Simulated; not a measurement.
Crystal: MnRh.

```
Rh Mn
1.0
     3.04400    0.00000    0.00000
     0.00000    3.04400    0.00000
     0.00000    0.00000    3.04400
Rh Mn
1 1
Direct
  0.50000 0.50000 0.50000
  0.00000 0.00000 0.00000
```

Base run:

- Program: an electronic-structure code
- Functional: PBEsol
- Potentials or basis: all-electron LAPW, scalar-relativistic
- Cutoff: 277 eV
- Density cutoff: 1107 eV
- Basis error allowed: 0.001 eV/atom
- k mesh: 9 × 9 × 9
- Occupations: fermi-dirac, width 0.05 eV
- Spin: collinear spin, ferromagnetic start
- Starting moments: [0.6, 4.0] μB

Its results: pressure -10.2 GPa; net moment 4.08 μB per cell; site moments Rh +0.52; Mn +3.52 μB.

Task: The run is repeated on the same cell with these changes: functional from PBEsol to r2SCAN. What comes out?

Result: Pressure -3.7 GPa; net moment 4.14 μB per cell; site moments Rh +0.40; Mn +3.79 μB.

Not every run made on this cell is shown here.

Wall times with 2 atoms in the input: PBEsol single point, 7.4 s; r2SCAN band structure, 20 s. They ran on 2 threads of Intel Xeon 6975P-C (Granite Rapids). This isn't a like-for-like benchmark. The hosts were shared, so the times are rough. The program was a development build.
